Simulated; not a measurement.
## ZnS with phosphorus replacing S: Gradients around a point defect

Defect: phosphorus replacing S, cell charge -1, 32 atoms; a supercell of ZnS (wurtzite type, P6_3mc) built from an entry of the Crystallography Open Database (COD), with all atoms left at the host's positions.

Space group P3m1 (No. 156); a = 7.6220, c = 12.4680 Å, γ = 120.00°.

```
site  Wyckoff  site symmetry       x       y       z
 Zn1       1a            3m.  0.0000  0.0000  0.0000
 Zn2       1a            3m.  0.0000  0.0000  0.5000
 Zn3       3d            .m.  0.0000  0.5000  0.0000
 Zn4       3d            .m.  0.0000  0.5000  0.5000
 Zn9       3d            .m.  0.1667  0.8333  0.2500
Zn10       3d            .m.  0.1667  0.8333  0.7500
Zn15       1c            3m.  0.6667  0.3333  0.2500
Zn16       1c            3m.  0.6667  0.3333  0.7500
   P       1a            3m.  0.0000  0.0000  0.1925
 S18       1a            3m.  0.0000  0.0000  0.6925
 S19       3d            .m.  0.0000  0.5000  0.1925
 S20       3d            .m.  0.0000  0.5000  0.6925
 S25       3d            .m.  0.1667  0.8333  0.4425
 S26       3d            .m.  0.1667  0.8333  0.9425
 S31       1c            3m.  0.6667  0.3333  0.4425
 S32       1c            3m.  0.6667  0.3333  0.9425
```

One atom of each set is listed.

Computed with an electronic-structure code: DFT, PBE, plane waves and PAW, scalar-relativistic, 420 eV cutoff, Γ-centred 3×3×2 k-points, Fermi–Dirac smearing 0.01 eV, cell charge -1.

C_Q = eQV_zz/h, which is 24.18 MHz for Q = 1 b and V_zz = 10²¹ V/m²; η = (V_xx − V_yy)/V_zz.

Moments used: Q(67Zn) = 122.0 mb; Q(33S) = -69.40 mb. A dash for C_Q marks nuclei without such a moment.

The last gradient column comes from a run on the pure host: its own cell of 4 atoms at the same lattice, PBE, 10×10×6 k-points, atoms as given. Small differences can come from the two k-meshes. The host run has forces up to 0.3 eV/Å, so its positions are off equilibrium and its gradients hang on them.

Problem. What gradients do the nuclei at and around the defect feel?

Solution. The run is not spin-polarised.

```tsv
site	atoms alike	distance (Å)	V_zz (10²¹ V/m²)	η	C_Q (MHz)	V_zz (η) in the pure host
P	1	0.00	1.12	0.00	–	S -0.62 (0.00)
Zn9	3	2.31	-5.16	0.75	-15.2	1.82 (0.00)
Zn1	1	2.40	-3.21	0.00	-9.46	1.82 (0.00)
S19	3	3.81	-2.53	0.15	4.24	-0.62 (0.00)
S25	3	3.82	-2.20	0.14	3.70	-0.62 (0.00)
S26	3	3.82	-1.35	0.20	2.26	-0.62 (0.00)
Zn16	1	7.06	1.53	0.00	4.52	1.82 (0.00)
S20	3	7.31	-1.13	0.13	1.89	-0.62 (0.00)
```

The nearest sites are listed, then the nearest (where missing) and the farthest of each element: 8 of 16 sites, with |V_zz| up to 2.76 on the others.

Against the pure host, among the host's own atoms, the gradient tensor moves most on Zn1 at 2.40 Å, by 5.02 along its most changed direction (V_zz from 1.82 to -3.21); on S20, the farthest listed (7.31 Å), it moves by 0.50. On Zn9, S19 and S26 the largest value lies along another axis than in the host, so the two V_zz can't be compared directly. On Zn1 the defect's part outweighs the host's, and V_zz turns sign along the same axis.

The impurity has 4 Zn at 2.31–2.40 Å.

The defect repeats with the cell of 32 atoms, so it feels its images. S19, Zn16 and S20 lie about as near to a second image as to the first, so V_zz and η there (zeros too) aren't those beside a lone defect. A uniform background compensates the cell's charge. The neighbours have not yet relaxed around the defect (largest force 1.3 eV/Å), and relaxing can change the values around it severalfold.

Hardware: 1 thread of AMD EPYC 7R13 Processor (Zen 3) (x86_64; 16 cores open to the job, memory cap 3.0 GiB, no GPU), a shared host with a load of 0.7 a core. Wall time 2.1 min, CPU time 2.1 min, peak memory 1.3 GiB.
